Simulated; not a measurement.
HfTc: frozen-core PAW against all-electron methods

```
CELL_PARAMETERS angstrom
3.27000 0.00000 0.00000
0.00000 3.27000 0.00000
0.00000 0.00000 3.23730
ATOMIC_POSITIONS crystal
Hf 0.00000 0.00000 0.00000
Tc 0.50000 0.50000 0.50000
```

Atom numbers follow the list: Hf1, Tc2.

The geometry is COD entry 1523439, unchecked; take it as a test cell. The listed cell was then made from it by scaling, straining or moving an atom.

Spin polarisation is left out, and whether a magnetic state lies lower isn't shown here.

No spin–orbit coupling, which matters for the heavy atoms here.

Methods: DFT, PBEsol, PAW with the program's default frozen-core files, scalar-relativistic; DFT, PBEsol, all-electron PAW with datasets made for the crystal, scalar-relativistic; DFT, PBEsol, all-electron LAPW, scalar-relativistic.

For PAW: a Γ-centred 13×13×13 k mesh, Fermi–Dirac smearing of 0.05 eV, cutoff 500 eV, no spin polarisation; the PAW files were made with PBE, and the program remakes their frozen cores for this functional. The crystal-made all-electron datasets (AE datasets) take a cutoff of 380 eV at this cell. LAPW targets a basis error of 0.5 meV/atom. The runs share mesh, smearing and spin set-up. Plane-wave (PAW) pressures include the program's estimate of the Pulay term.

Stress and pressure are positive in compression.

```json
{"quantity": "pressure (GPa)", "PAW": "-5.65", "AE datasets": "-5.61", "LAPW": "-5.61"}
{"quantity": "stress xx (GPa)", "PAW": "-6.35", "AE datasets": "-6.31", "LAPW": "-6.31"}
{"quantity": "stress zz (GPa)", "PAW": "-4.25", "AE datasets": "-4.21", "LAPW": "-4.21"}
```

Cost: 3 timed runs behind this (inputs of 2 atoms) needed 12 to 73 s of wall time each, on one thread of Intel Xeon Platinum 8488C (Sapphire Rapids). Launch command: `dft run input.yaml --threads 1 --pin off --max-ram 3072MiB --backend cpu --events-out ev --progress --plain --runs-dir out`. The hosts were shared, so the times are rough. The program was a development build.
